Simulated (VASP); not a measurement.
# Sc3OsC4 (Immm) in VASP: single point with PBE

Aim: the single point of Sc3OsC4 with PBE.

Everything below comes from runs of VASP 6.6.1. Logs are shortened: lines on timing, memory, paths and dates and some standing lists are left out, and cuts for length are marked.

### Step 1. Starting point

Symmetry: Immm, No. 71, orthorhombic system. Conventional cell: a = 3.309 Å, b = 4.455 Å, c = 12.289 Å, α = 90.00°, β = 90.00°, γ = 90.00°. Sc (site symmetry mmm) is surrounded by 8 C at 2.40 Å. Around Sc (site symmetry mm2) lie 6 C at 2.33 to 2.37 Å. Around Os (site symmetry mmm) lie 4 C at 2.18 Å. C (site symmetry m) is surrounded by 1 C at 1.44 Å.

### Step 2. Single point, PBE

Input file INCAR:

```
PREC = Accurate ; ENCUT = 520
EDIFF = 1E-6 ; ISMEAR = -1
SIGMA = 0.1 ; LREAL = False
LASPH = True ; NELM = 100
ALGO = Fast ; ISIF = 2
LWAVE = False ; LCHARG = False
GGA = PE ; NBANDS = 38
```

Input file KPOINTS:

```
Automatic mesh
0
Gamma
  7 7 7
```

Input file POSCAR:

```
Sc3OsC4
1.0
    0.0000000000      4.4548300000      0.0000000000
    3.3088500000      0.0000000000      0.0000000000
    1.6544250000      2.2274150000     -6.1446100000
Sc Os C
3 1 4
Direct
    0.5000000000      0.0000000000      0.0000000000
    0.1909600000      0.1909600000      0.6180800000
    0.8090400000      0.8090400000      0.3819200000
    0.0000000000      0.5000000000      0.0000000000
    0.5327900000      0.3713900000      0.2572200000
    0.2099900000      0.3713900000      0.2572200000
    0.4672100000      0.6286100000      0.7427800000
    0.7900100000      0.6286100000      0.7427800000
```

Potentials or basis: VASP PAW PBE potentials, release 64 (Sc_sv, Os, C).

Launch:

```sh
> cat potpaw_PBE.64/Sc_sv/POTCAR potpaw_PBE.64/Os/POTCAR potpaw_PBE.64/C/POTCAR > POTCAR
> mpirun -np 1 vasp_std > vasp.out
```

OUTCAR:

```text
PREC = Accurate
   ENCUT = 520
   EDIFF = 1E-6
   ISMEAR = -1
   LREAL = False
   LASPH = True
   NELM = 100
   ISIF = 2
   GGA = PE

 ion  position               nearest neighbor table
   1  0.500  0.000  0.000-   5 2.40   7 2.40   6 2.40   8 2.40   7 2.40   5 2.40   8 2.40   6 2.40
                             4 2.77   4 2.77   4 2.77   4 2.77   2 3.24   3 3.24   3 3.24   2 3.24
   2  0.191  0.191  0.618-   5 2.33   6 2.33   8 2.37   8 2.37   7 2.37   7 2.37   4 2.87   4 2.87
                             3 3.13   3 3.13   3 3.13   3 3.13   1 3.24   1 3.24
   3  0.809  0.809  0.382-   7 2.33   8 2.33   6 2.37   6 2.37   5 2.37   5 2.37   4 2.87   4 2.87
                             2 3.13   2 3.13   2 3.13   2 3.13   1 3.24   1 3.24
   4  0.000  0.500  0.000-   6 2.18   8 2.18   7 2.18   5 2.18   1 2.77   1 2.77   1 2.77   1 2.77
                             2 2.87   3 2.87   2 2.87   3 2.87
   5  0.533  0.371  0.257-   6 1.44   4 2.18   2 2.33   3 2.37   3 2.37   1 2.40   1 2.40
   6  0.210  0.371  0.257-   5 1.44   4 2.18   2 2.33   3 2.37   3 2.37   1 2.40   1 2.40
   7  0.467  0.629  0.743-   8 1.44   4 2.18   3 2.33   2 2.37   2 2.37   1 2.40   1 2.40
   8  0.790  0.629  0.743-   7 1.44   4 2.18   3 2.33   2 2.37   2 2.37   1 2.40   1 2.40

  LATTYP: Found a body centered orthorhombic cell.
 ALAT       =     3.3088500000
 B/A-ratio  =     1.3463378515
 C/A-ratio  =     3.7140456654

  Lattice vectors:

 A1 = (  -1.6544250000,   2.2274150000,   6.1446100000)
 A2 = (   1.6544250000,  -2.2274150000,   6.1446100000)
 A3 = (   1.6544250000,   2.2274150000,  -6.1446100000)

Analysis of symmetry for initial positions (statically):
=====================================================================
 Subroutine PRICEL returns:
 Original cell was already a primitive cell.

 Routine SETGRP: Setting up the symmetry group for a
 body centered orthorhombic supercell.

 Subroutine GETGRP returns: Found  8 space group operations
 (whereof  8 operations were pure point group operations)
 out of a pool of  8 trial point group operations.

The static configuration has the point symmetry D_2h.

Analysis of symmetry for dynamics (positions and initial velocities):
=====================================================================
 Subroutine PRICEL returns:
 Original cell was already a primitive cell.

 Routine SETGRP: Setting up the symmetry group for a
 body centered orthorhombic supercell.

 Subroutine GETGRP returns: Found  8 space group operations
 (whereof  8 operations were pure point group operations)
 out of a pool of  8 trial point group operations.

The dynamic configuration has the point symmetry D_2h.

 Subroutine INISYM returns: Found  8 space group operations
 (whereof  8 operations are pure point group operations),
 and found     1 'primitive' translations

----------------------------------------------------------------------------------------

                                     Primitive cell

  volume of cell :      90.5738

  direct lattice vectors                    reciprocal lattice vectors
     0.000000000  4.454830000  0.000000000     0.000000000  0.224475457  0.081372129
     3.308850000  0.000000000  0.000000000     0.302219804  0.000000000  0.081372129
     1.654425000  2.227415000 -6.144610000     0.000000000  0.000000000 -0.162744259

  length of vectors
     4.454830000  3.308850000  6.742012438     0.238769040  0.312982801  0.162744259

  position of ions in fractional coordinates (direct lattice)
     0.500000000  0.000000000  0.000000000
     0.190960000  0.190960000  0.618080000
     0.809040000  0.809040000  0.381920000
     0.000000000  0.500000000  0.000000000
     0.532790000  0.371390000  0.257220000
     0.209990000  0.371390000  0.257220000
     0.467210000  0.628610000  0.742780000
     0.790010000  0.628610000  0.742780000

  ion indices of the primitive-cell ions
   primitive index   ion index
                 1           1
                 2           2
                 3           3
                 4           4
                 5           5
                 6           6
                 7           7
                 8           8

----------------------------------------------------------------------------------------

 KPOINTS: Automatic mesh

Automatic generation of k-mesh.
 Grid dimensions read from file:
 generate k-points for:    7    7    7

 Generating k-lattice:

  Cartesian coordinates                     Fractional coordinates (reciprocal lattice)
     0.000000000  0.032067922  0.011624590     0.142857143  0.000000000 -0.000000000
     0.043174258  0.000000000  0.011624590     0.000000000  0.142857143 -0.000000000
     0.000000000  0.000000000 -0.023249180     0.000000000  0.000000000  0.142857143

  Length of vectors
     0.034109863  0.044711829  0.023249180

  Shift w.r.t. Gamma in fractional coordinates (k-lattice)
     0.000000000  0.000000000  0.000000000

 Subroutine IBZKPT returns following result:
 ===========================================

 Found     64 irreducible k-points:

 Following reciprocal coordinates:
            Coordinates               Weight
  0.000000  0.000000  0.000000      1.000000
  0.142857  0.000000 -0.000000      4.000000
  0.285714  0.000000  0.000000      4.000000
  0.428571  0.000000 -0.000000      4.000000
  0.000000  0.142857  0.000000      4.000000
  0.142857  0.142857 -0.000000      8.000000
[... 16 lines left out ...]
 -0.428571  0.428571  0.000000      4.000000
 -0.285714  0.428571  0.000000      8.000000
 [... further k-points ...]
   k-points           NKPTS =     64   k-points in BZ     NKDIM =     64   number of bands    NBANDS=     38
   number of dos      NEDOS =    301   number of ions     NIONS =      8
   total plane-waves  NPLWV =  50400
   dimension x,y,z NGX =    36 NGY =   28 NGZ =   50
   dimension x,y,z NGXF=    72 NGYF=   56 NGZF=  100
   ions per type =               3   1   4
   NGX,Y,Z   is equivalent  to a cutoff of  13.43, 14.07, 12.33 a.u.
   NGXF,Y,Z  is equivalent  to a cutoff of  26.87, 28.14, 24.66 a.u.
 SYSTEM =  unknown system
   PREC   = accura    normal or accurate (medium, high low for compatibility)
   ISTART =      0    job   : 0-new  1-cont  2-samecut
   ICHARG =      2    charge: 1-file 2-atom 10-const
   ISPIN  =      1    spin polarized calculation?
   LNONCOLLINEAR =      F non collinear calculations
   LSORBIT =      F    spin-orbit coupling
   LASPH  =      T    aspherical Exc in radial PAW
   ENCUT  =  520.0 eV  38.22 Ry    6.18 a.u.   8.28  6.15 12.54*2*pi/ulx,y,z
   NELM   =    100;   NELMIN=  2; NELMDL= -5     # of ELM steps
   EDIFF  = 0.1E-05   stopping-criterion for ELM
   LREAL  =      F    real-space projection
   EDIFFG = 0.1E-04   stopping-criterion for IOM
   NSW    =      0    number of steps for IOM
   IBRION =     -1    ionic relax: 0-MD 1-quasi-New 2-CG
   NFREE  =      0    steps in history (QN), initial steepest desc. (CG)
   ISIF   =      2    stress and relaxation
   ISYM   =      2    0-nonsym 1-usesym 2-fastsym
   POTIM  = 0.5000    time-step for ionic-motion
   TEBEG  =    0.0;   TEEND  =   0.0 temperature during run
   PSTRESS=    0.0 pullay stress
   NELECT =      57.0000    total number of electrons
   NUPDOWN=      -1.0000    fix difference up-down
   EMIN   =  10.00;   EMAX   =-10.00  energy-range for DOS
   EFERMI =   0.00;   METHOD = LEGACY
   ISMEAR =    -1;   SIGMA  =   0.10  broadening in eV -4-tet -1-fermi 0-gaus
   EFERMI_NEDOS =   21; number of points for ismear=-14 and -15
   IALGO  =     68    algorithm
   IMIX   =      4    mixing-type and parameters
     AMIX     =   0.40;   BMIX     =  1.00
     AMIX_MAG =   1.60;   BMIX_MAG =  1.00
  volume/ion in A,a.u.               =      11.32        76.40
  Fermi-wavevector in a.u.,A,eV,Ry     =   1.402918  2.651130 26.778698  1.968179
  Thomas-Fermi vector in A             =   2.525632
   LORBIT       =      0    0 simple, 1 ext, 2 COOP (PROOUT), +10 PAW based schemes
   GGA     = PE    functional components
   LHFCALC =     F    Hartree Fock is set to
   AEXX    =    0.0000 exact exchange contribution
   IVDW    =     0    specifies the selected vdW correction
   LEPSILON=     F    determine dielectric tensor
   LRPA    =     F    only Hartree local field effects (RPA)
 non-spin polarized calculation
 RMM-DIIS sequential band-by-band and
  energy-cutoff  :      520.00
  volume of cell :       90.57
 maximum number of plane-waves:      2454
 NGX is ok and might be reduce to    36
   NGX = 17   NGY = 13   NGZ = 25

 number of electron      56.9999998 magnetization

 Free energy of the ion-electron system (eV)
  ---------------------------------------------------
  ext. energy  EPLUGINS =         0.00000000
  ---------------------------------------------------
  free energy    TOTEN  =       -70.35764210 eV

  energy without entropy =      -70.27059790  energy(sigma->0) =      -70.31412000

 E-fermi :   7.1366     XC(G=0): -12.2045

 val. band max:        7.0840363045   @ k =   0.0000  -0.1429   0.1429
 cond. band min:       7.1465009969   @ k =   0.4286   0.4286   0.1429
 fundamental gap:      0.0624646924
 Fermi energy:         7.1365786776

 k-point     1 :       0.0000    0.0000    0.0000
  band No.  band energies     occupation
      1     -41.7494      2.00000
      2     -41.7038      2.00000
      3     -41.6413      2.00000
      4     -20.6254      2.00000
      5     -20.5601      2.00000
      6     -20.4550      2.00000
[... 30 lines left out ...]
     37      10.8839      0.00000
     38      11.3559      0.00000

 k-point     2 :       0.1429    0.0000   -0.0000
  band No.  band energies     occupation
      1     -41.7465      2.00000
      2     -41.7027      2.00000
      3     -41.6448      2.00000
      4     -20.6631      2.00000
      5     -20.5080      2.00000
      6     -20.4629      2.00000
[... 30 lines left out ...]
     37      10.8425      0.00000
     38      11.2301      0.00000
[... 859 lines left out ...]
     37      11.0404      0.00000
     38      11.1793      0.00000

 k-point    24 :      -0.2857    0.4286    0.0000
  band No.  band energies     occupation
      1     -41.7187      2.00000
      2     -41.6621      2.00000
      3     -41.6541      2.00000
      4     -20.7403      2.00000
      5     -20.6452      2.00000
      6     -20.6238      2.00000
[... 30 lines left out ...]
     37      11.1205      0.00000
     38      11.3413      0.00000

 [... further k-points ...]
[... 5 lines left out ...]
  --------------------------------------------------------------------------------------
  -------------------------------------------------------------------------------------
  Total        3.1540925      3.6855538      3.5225490      0.0000000      0.0000000      0.0000000
  in kB       55.7933540     65.1944765     62.3110528      0.0000000      0.0000000      0.0000000
  external PRESSURE =      61.0996278 kB  Pullay stress =       0.0000000 kB

 VOLUME and BASIS-vectors are now :
 -----------------------------------------------------------------------------
  energy-cutoff  :      520.00
  volume of cell :       90.57
      direct lattice vectors                 reciprocal lattice vectors
     0.000000000  4.454830000  0.000000000     0.000000000  0.224475457  0.081372129
     3.308850000  0.000000000  0.000000000     0.302219804  0.000000000  0.081372129
     1.654425000  2.227415000 -6.144610000     0.000000000  0.000000000 -0.162744259

 POSITION                                       TOTAL-FORCE (eV/Angst)
 -----------------------------------------------------------------------------------
      0.00000      2.22742      0.00000        -0.000000      0.000000     -0.000000
      1.65442      2.22741     -3.79786         0.000000      0.000000      0.016605
      3.30885      4.45483     -2.34675        -0.000000      0.000000     -0.016605
      1.65443      0.00000      0.00000         0.000000      0.000000     -0.000000
      1.65442      2.94642     -1.58052         0.000000      0.008622      0.029023
      1.65442      1.50841     -1.58052         0.000000     -0.008622      0.029023
      3.30885      3.73582     -4.56409        -0.000000     -0.008622     -0.029023
      3.30885      5.17384     -4.56409        -0.000000      0.008622     -0.029023
 -----------------------------------------------------------------------------------
    total drift:                               -0.000000      0.000000      0.000000

  FREE ENERGIE OF THE ION-ELECTRON SYSTEM (eV)
  ---------------------------------------------------
  free  energy   TOTEN  =       -70.3576421042 eV

  energy  without entropy=      -70.2705978971  energy(sigma->0) =      -70.31412000
```

Wall time 3.9 min (1 thread of Intel Xeon Platinum 8375C at 2.90GHz (Ice Lake), shared host); peak memory 0.35 GiB.

Results:

```yaml
Free_energy: -70.3576 eV
Pressure: 6.1 GPa
Largest_force: 0.030 eV/Å
Band_gap_on_the_k_mesh: none (metal or under the smearing width)
```

Forces in eV/Å, atoms in the order of the input:
```
Sc   0.000  0.000  0.000
Sc   0.000  0.000  0.017
Sc   0.000  0.000 -0.017
Os   0.000  0.000  0.000
C    0.000  0.009  0.029
C    0.000 -0.009  0.029
C    0.000 -0.009 -0.029
C    0.000  0.009 -0.029
```

Stress tensor (GPa, compression positive):
```
5.58 0.00 0.00
0.00 6.52 0.00
0.00 0.00 6.23
```
